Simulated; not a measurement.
# CaNi2: the effect of target pressure

Crystal: CaNi2.

```
Ni Ca
1.0
     0.00000    3.56266    3.56266
     3.56266    0.00000    3.56266
     3.56266    3.56266    0.00000
Ni Ca
4 2
Direct
  0.12500 0.12500 0.62500
  0.12500 0.62500 0.12500
  0.62500 0.12500 0.12500
  0.12500 0.12500 0.12500
  0.75000 0.75000 0.75000
  0.50000 0.50000 0.50000
```

The cell is a database's computed one.

Alike in all runs:

| Item | Value |
| --- | --- |
| Program | unnamed code |
| Task | relaxation of cell and atoms |
| Functional | PBEsol |
| Potentials or basis | built-in PAW |
| Cutoff | 420 eV (not typed: the program's choice for these potentials) |
| k mesh | 7 × 7 × 7 |
| Occupations | fermi-dirac, width 0.05 eV |
| Spin | collinear spin, ferromagnetic start |
| Starting moments | [1.0, 1.0, 1.0, 1.0, 0.0, 0.0] μB |

Each run relaxes the cell or the atoms first.

| target pressure | relaxed volume (Å³/atom) |
| --- | --- |
| 0 GPa | 14.70 |
| 2 GPa | 14.43 |
| 5 GPa | 14.08 |
| 10 GPa | 13.57 |
| 20 GPa | ? |
| 30 GPa | 12.17 |

Task: What does the run with target pressure 20 GPa give?

Result: Relaxed volume 12.78 Å³/atom.

Worked out: In Murnaghan's law V^(-B') rises as a straight line in P. The other rows fit best with B' = 4.0, V0 = 14.70 Å³/atom and B0 = 106 GPa, which gives 12.78 Å³/atom at 20 GPa, against the run's 12.78.

Caveats: the plane-wave basis is chosen anew once the cell has moved, so the energies of steps on either side of that aren't comparable; the PAW data sets come from PBE, with cores solved anew for the run's functional, which leaves a small shift of forces and pressure; the starting moments weren't kept; the volume moved by over 15 % (some runs).

Run times: 6 timed runs behind this (PBEsol cell relaxation; inputs of 6 atoms) took 77 s to 1.8 min of wall time each (median 94 s), on 2 threads of Arm Neoverse N1. Launch command: `dft run input.yaml --threads 2 --pin off --max-ram 5632MiB --backend cpu --events-out ev --progress --plain --runs-dir out`. The hosts were shared with other jobs. The program was a development build.
